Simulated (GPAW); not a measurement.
Runs of GPAW 26.7.0 on ZrPbO3. Symmetry: Amm2, No. 38, orthorhombic system. The conventional cell has a = 4.134 Å, b = 5.890 Å, c = 5.897 Å, α = 90.00°, β = 90.00°, γ = 90.00°. Pb (site symmetry mm2) is surrounded by 12 O at 2.83 to 3.07 Å. Zr (site symmetry mm2) is surrounded by 6 O at 2.06 to 2.11 Å. O (site symmetry mm2) has 2 Zr at 2.07 Å as nearest neighbours. O (site symmetry m) is surrounded by 2 Zr at 2.06 to 2.11 Å. 

| task | level | potentials or basis | U | cell | k mesh | cutoff (eV) | smearing | response ecut | eta | response k mesh | domega0 | omega2 | gap on the mesh (eV) |
| --- | --- | --- | --- | --- | --- | --- | --- | --- | --- | --- | --- | --- | --- |
| optical spectrum | LDA+U | the program's PAW data sets (release 1.2.1) made for this functional, pw | Zr d U = 4.0 eV | as given | 5 × 5 × 5 | 550 | fermi-dirac 0.001 eV | 50 eV | 0.1 eV | 7 × 7 × 7 | 0.05 eV | 10 eV | (a) |
| relaxation of cell and atoms | PBEsol+D4 | PAW data sets generated in the run's folder for this functional, pw | - | relaxed | 4 × 4 × 4 | 800 | fermi-dirac 0.05 eV | - | - | - | - | - | 2.54 |
| optical spectrum | LDA+U | the program's PAW data sets (release 1.2.1) made for this functional, pw | Zr d U = 6.0 eV | as given | 5 × 5 × 5 | 550 | fermi-dirac 0.001 eV | 50 eV | 0.1 eV | 7 × 7 × 7 | 0.05 eV | 10 eV | 2.74 |
| optical spectrum | LDA | the program's PAW data sets (release 1.2.1) made for this functional, pw | - | as given | 5 × 5 × 5 | 550 | fermi-dirac 0.001 eV | 50 eV | 0.1 eV | 7 × 7 × 7 | 0.05 eV | 10 eV | 2.79 |
| optical spectrum | LDA+U | the program's PAW data sets (release 1.2.1) made for this functional, pw | Zr d U = 2.0 eV | as given | 5 × 5 × 5 | 550 | fermi-dirac 0.001 eV | 50 eV | 0.1 eV | 7 × 7 × 7 | 0.05 eV | 10 eV | (b) |

Alike in all rows: no spin polarisation.

**Question.** Estimate the missing entries.

**Answer.** (a) 2.76; (b) 2.77.

Caveats: spin-orbit coupling is left out, which as a rule narrows the gap of such compounds by several tenths of an eV; the long-wavelength limit can be off by several per cent where d states take part (some runs); spectra need much finer meshes, so this one isn't converged (some runs); independent-particle spectra lack excitons (some runs); an odd mesh through Γ misses points on the zone boundary, where band edges often lie (some runs); response on these states lacks terms of the Hamiltonian (some runs); the real-space grid changes only in steps as the cell moves (some runs).

A k mesh can miss the band edges, and the runs leave out spin-orbit coupling on Pb, Zr.

Timing: 5 timed runs behind this (inputs of 5 atoms) took 4.4 to 20 min of wall time each (median 4.4 min), on one thread of Arm Neoverse V1 or Arm Neoverse V2. For example: PBEsol+D4 cell relaxation, 20 min. The hosts were shared with other jobs, which can slow a run.
